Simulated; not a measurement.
**RbAu: one input, then a changed one**

The structure is an experimental refinement, used without relaxation. The listed cell was then made from it by scaling, straining or moving an atom.

First run: DFT, PBE, PAW with the program's default frozen-core files, scalar-relativistic.

Command: `dft run input.yaml --threads 1 --pin off --max-ram 2048MiB --backend cpu --events-out ev --progress --plain --runs-dir out` The run took 6.3 s on 1 thread of Arm Neoverse V2 (shared host).

```yaml
crystal:
  lattice:
    - [4.0676065027, 0.0, 0.0]
    - [0.0, 4.0676065027, 0.0]
    - [0.0, 0.0, 4.15947]
  atoms:
    - { symbol: Rb, position: [0.5, 0.5, 0.5] }
    - { symbol: Au, position: [0.0, 0.0, 0.0] }
kpoints:
  mp_grid: { grid: [9, 9, 9] }
scf:
  occupations: { method: fermi_dirac, width: 0.05 }
hamiltonian:
  xc: pbe
  pseudopotentials: { kind: paw }
output:
  forces: true
  stress: true
  eigenvalues: true
  efg: { contact_densities: true }
```

Result: converged; pressure 1.00 GPa; gap on the k mesh 0.76 eV (the mesh can miss the band edges); 6 SCF iterations.

No spin–orbit coupling, which matters for the heavy atoms here.

The input is then changed:

```diff
@@ -7,11 +7,13 @@
     - { symbol: Rb, position: [0.5, 0.5, 0.5] }
     - { symbol: Au, position: [0.0, 0.0, 0.0] }
+  symmetry: { detect: false }
 kpoints:
   mp_grid: { grid: [9, 9, 9] }
 scf:
-  occupations: { method: fermi_dirac, width: 0.05 }
+  occupations: { method: cold, width: 0.2 }
 hamiltonian:
   xc: pbe
   pseudopotentials: { kind: paw }
+  hubbard: { sites: [{ species: Au, l: d, u_eff: 6.0 }], double_counting: fll }
 output:
   forces: true
```

Problem. Predict the outcome of the changed run.

Solution. It converged; pressure 1.31 GPa; gap on the k mesh 0.67 eV (the mesh can miss the band edges); 11 SCF iterations.

The results part of its log:

```
SCF 1 converged in 11 iterations: F = -16417.066308 eV  dr2 = 2.16e-8
  greatest PAW one-centre occupation: 1.000 electrons in one spin orbital (limit 2), on the Au atom at site 1 (counted from 0), in its partial waves of l = 0
SCF converged after 11 iterations
Stability not checked: this state was not tested for a lower state beside it, because cold or Methfessel-Paxton smearing, or corrected tetrahedra, fill the levels in a way that the test cannot read (fill_not_monotonic; see scf.lower_state_search)
Free energy (F): -16417.066308 eV
F+E_penalty+E_count: -16417.066309 eV  (lagrangian_ev)
Harris-Foulkes:  -16417.066308 eV  (|F-HF|=1.28e-8)
Internal energy: -16417.066308 eV  (E = F + TS)
E sigma→0 (E₀):  -16417.066308 eV
Fermi energy:    7.476331 eV
Smearing:        width narrowed from 0.2000 eV (input) to 0.1010 eV after iteration 9, whose occupations did not sum to the number of electrons (Fermi level in a gap)
Step filling:    the computed levels leave a gap of 0.6732 eV = 6.7 smearing widths at the electron count; against every level under it full and every level over it empty, smearing changes F+E_penalty+E_count by -4.75e-8 meV and its σ→0 estimate by -3.23e-6 meV
--- Per-component energies (eV) ---
  E_band       = -513.173324
  E_kinetic    = 802.908308
  E_local      = -3474.285781  (includes V_loc(G=0)·N_el)
  E_nonlocal   = 246.851731
  E_hartree    = 1377.793158
  E_xc         = -359.395669
  E_vxc        = -412.849302  (∫ρ·V_xc dr)
  E_hubbard    = 0.105537  (on-site DFT+U / exact-exchange correction)
  E_vhub       = -29.682941  (the Hubbard potential's part of the band-sum identity)
  E_paw        = -12325.975646  (= ΣΔE_a)
  E_vpaw       = -401.696128  (= ΣTr[D̂ρ^β])
  E_aug_tail   = 0.001416  (compensation charges beyond the density's cutoff)
  E_ewald      = -2685.069360
  E_smearing   = 0.000000  (= −TS)
  E_closure    = 0.000000  (closes the sum)
  E_count      = -0.000001  (occupations off the electron count; not in F)
  Σ components = -16417.066308   (vs F -16417.066308, Δ=0.00e0)
--- Forces (eV/Å), atoms counted from 1 ---
  atom   1  Rb    -0.00000000    -0.00000000    -0.00000000
  atom   2  Au    -0.00000000    -0.00000000    -0.00000000
  max |Σ_I F_I| component: 2.85e-9 eV/Å
--- Stress (GPa, compression-positive) ---
        1.428565       0.000000       0.000000
        0.000000       1.428565      -0.000000
        0.000000      -0.000000       1.084348
  P = ⅓ Tr σ = 1.3138 GPa (13.138 kbar)
--- PAW observables at the nuclei: V_zz in 10²¹ V/m², potentials from the cell's mean, atoms counted from 1 ---
  atom   1  Rb V_zz =    -0.549646   η = 0.0000   by run symmetry: not_imposed
            electrostatic potential = -5307.101404 V   contact ρ = 361973.107685 e/Å³
  atom   2  Au V_zz =    +1.197963   η = 0.0000   by run symmetry: not_imposed
            electrostatic potential = -16448.883204 V   contact ρ = 13079007.784702 e/Å³
--- Band table (eV; the first three rows and the last of 365) ---
  k-point 0: bands = ["-96.3699", "-47.8501", "-47.8410", "-47.8410", "-19.8068", "-3.7932", "-3.7745", "-3.7745", "1.5278", "1.5308", "2.0306", "2.0306", "2.0630", "3.4530", "11.9722", "11.9851", "13.4709", "13.8247"]
  k-point 1: bands = ["-96.3699", "-47.8502", "-47.8410", "-47.8410", "-19.8046", "-3.8436", "-3.7750", "-3.7750", "1.5405", "1.5776", "2.0273", "2.0273", "2.0665", "3.6019", "11.4699", "11.9765", "13.4122", "13.5492"]
  k-point 2: bands = ["-96.3699", "-47.8504", "-47.8410", "-47.8410", "-19.7990", "-3.9665", "-3.7763", "-3.7763", "1.5653", "1.7072", "2.0194", "2.0194", "2.0752", "4.0268", "10.1989", "11.9537", "13.0333", "13.0333"]
  k-point 364: bands = ["-96.3700", "-47.8501", "-47.8420", "-47.8411", "-19.7808", "-4.1980", "-3.8228", "-3.8024", "1.6807", "1.9023", "1.9797", "2.0117", "2.0423", "5.5182", "8.1542", "11.6635", "12.2618", "12.4611"]
Occupation matrices written to <dir>
```
